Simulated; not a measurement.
Bulk crystal (Si) after relaxation:

```
Si
1.0
     3.83191    0.00000    0.00000
    -1.91595    3.31853    0.00000
     0.00000    0.00000    6.34182
Si
4
Direct
  0.33333 0.66667 0.06309
  0.66667 0.33333 0.56309
  0.33333 0.66667 0.43691
  0.66667 0.33333 0.93691
```

Miller indices refer to the conventional cell of P6_3/mmc (No. 194), a = 3.832 Å, b = 3.832 Å, c = 6.342 Å, α = 90.00°, β = 90.00°, γ = 120.00°. The bulk's gap is 0.61 eV.

The (001) slab of 10 planes, 13.5 Å thick with 15 Å of vacuum as cut; outer planes Si (top) and Si (bottom).

Computed with DFT r2SCAN, scalar-relativistic, plane waves, PAW. Plane waves to 500 eV, a k mesh through Γ of 9×9×1 on the computed 10-atom cell and Gaussian smearing (0.05 eV); no spin polarisation. A dipole correction removes the field between periodic images along c.

This cut of an insulator is polar or leaves open shells, so the slab is metallic here; real surfaces compensate by reconstruction or adsorbates.

With the atoms at the bulk's places:

```
Surface energy (mean of both faces) : 1.91 J/m²
Gap of the slab on the mesh         : none (metal or semimetal)
Work function                       : 4.92 eV
```

(1) What changes when all atoms relax within this surface cell and its symmetry?

Gaps are read on the k points sampled, so a band crossing between them can be missed.

Results:

(1) The energy falls by 0.065 J/m² a face, and the largest move is 0.11 Å.

| Item | Value |
| --- | --- |
| Surface energy (mean of both faces) | 1.85 J/m² |
| Gap of the slab on the mesh | none (metal or semimetal) |
| Work function | 4.76 eV |

```
plane (bottom to top) atoms spacing to next, bulk (Å) relaxed (Å) change (%)
                    1     Si                      0.800        0.657       -17.9
                    2     Si                      2.371        2.413        +1.8
                    3     Si                      0.800        0.783        -2.2
                    4     Si                      2.371        2.379        +0.3
                    5     Si                      0.800        0.800         0.0
                    6     Si                      2.371        2.379        +0.3
                    7     Si                      0.800        0.783        -2.2
                    8     Si                      2.371        2.413        +1.8
                    9     Si                      0.800        0.657       -17.9
                   10     Si
```

The reference crystal is a form of Si, which isn't its usual structure.

Wall times, where recorded: r2SCAN cell relaxation (4 atoms), 60 s; r2SCAN single point (10 atoms), 76 s; r2SCAN relaxation (10 atoms), 4.2 min. They ran on one thread of AMD EPYC (Zen 3). Launch command: `dft run input.yaml --threads 1 --pin off --max-ram 2560MiB --backend cpu --events-out ev --progress --plain --runs-dir out`. The times give a sense of scale, and aren't a controlled comparison. The hosts were shared with other jobs. The program was a development build.
